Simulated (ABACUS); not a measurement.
## BaVO3 under changes of volume

One of the cells (12.633 Å³/atom); the others are scaled copies at fixed shape and fractional positions:

```
Ba V O
1.0
     3.98249    0.00000    0.00000
     0.00000    3.98249    0.00000
     0.00000    0.00000    3.98249
Ba V O
1 1 3
Cartesian
  0.0000 0.0000 0.0000
  1.9912 1.9912 1.9912
  1.9912 1.9912 0.0000
  0.0000 1.9912 1.9912
  1.9912 0.0000 1.9912
```

The cell comes from a database or a generator and needn't be the stable form of this composition.

```yaml
Program: ABACUS 3.10.1
Functional: PBE
Potentials_or_basis: PseudoDojo NC SR 0.4.1 PBE standard
Cutoff: 1143 eV
Density_cutoff: 4572 eV
Basis: plane waves
k_mesh: 7 × 7 × 7
Occupations: fermi-dirac, width 0.05 eV
Spin: collinear spin, ferromagnetic start
Starting_moments: "[0.0, 2.0, 0.0, 0.0, 0.0] μB"
```

| volume (Å³/atom) | energy over the lowest point (meV/atom) | pressure (GPa) | moment (μB per cell) |
| --- | --- | --- | --- |
| 11.875 | ? | ? | ? |
| 12.127 | 1.52 | 2.8 | 0.00 |
| 12.380 | 0.00 | -0.8 | 0.00 |
| 12.633 | 3.90 | -4.1 | 0.00 |
| 12.885 | 12.63 | -7.0 | 0.01 |
| 13.138 | 24.90 | -8.1 | 0.98 |
| 13.391 | 39.46 | -10.4 | 0.99 |

Q: What does the run at 11.875 Å³/atom give?

A: Energy over the lowest point 9.11 meV/atom; pressure 6.9 GPa; moment 0.00 μB per cell.

Worked out: A Birch-Murnaghan fit of order 3 (a polynomial in V^(-2/3)) to the other rows has its minimum at 12.32 Å³/atom with B0 = V·E''(V) = 189 GPa (rough, since the energies scatter). It gives 10.50 meV/atom at 11.875 Å³/atom, against the run's 9.11, and -dE/dV = 8.3 GPa, against 6.9. The moment follows no smooth curve through the other rows.

Energies are extrapolated to zero smearing.

Caveats: this release of the barium file is off.

Time and hardware: 7 timed runs behind this (PBE equation of state; inputs of 5 atoms) took 20 to 29 s of wall time each (median 23 s), on 4 MPI ranks of Intel Xeon 6975P-C (Granite Rapids). Launch command: `OMP_NUM_THREADS=1 mpirun -np 4 abacus > log`. The hosts were shared, so the times are rough.
